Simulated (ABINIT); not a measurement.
Crystal: ZnPt.

```xyz
2
Lattice="2.8640 0.0000 0.0000 0.0000 2.8640 0.0000 0.0000 0.0000 3.5100" Properties=species:S:1:pos:R:3 pbc="T T T"
Pt    0.0000    0.0000    0.0000
Zn    1.4320    1.4320    1.7550
```

```yaml
Program: ABINIT 10.8.3 (patched build)
Task: single point
Functional: PBE
Potentials_or_basis: JTH PAW PBE v2.0
Cutoff: 599 eV
k_mesh: 9 × 9 × 8
Occupations: fermi-dirac, width 0.05 eV
Spin: no spin polarisation
```

On this cell: pressure 2.3 GPa; largest force under 0.003 eV/Å; band gap on the k mesh none (metal or under the smearing width).

The same run follows on a disturbed copy (atoms moved at random, drawn with an rms of 0.05 Å):

```
Pt Zn
1.0
     2.86400    0.00000    0.00000
     0.00000    2.86400    0.00000
     0.00000    0.00000    3.51000
Pt Zn
1 1
Direct
  0.98336 0.00750 0.99367
  0.48172 0.48618 0.49809
```

What does the disturbed cell give?

The energy (extrapolated to zero smearing) moves by +4.3 meV/atom; pressure 2.6 GPa; largest force 0.286 eV/Å; band gap on the k mesh none (metal or under the smearing width).

Forces on the atoms (eV/Å):
```
Pt  -0.022 -0.261  0.114
Zn   0.022  0.261 -0.114
```

Stress tensor (GPa, compression positive):
```
 2.93  0.03 -0.02
 0.03  2.78 -0.15
-0.02 -0.15  1.95
```

Cost: of two timed runs behind this (PBE single point; inputs of 2 atoms), the shorter needed 73 s of wall time and the longer 6.7 min, on one thread of Arm Neoverse V1. Launch command: `abinit run.abi > log 2>&1`. The hosts were shared with other jobs, which can slow a run.
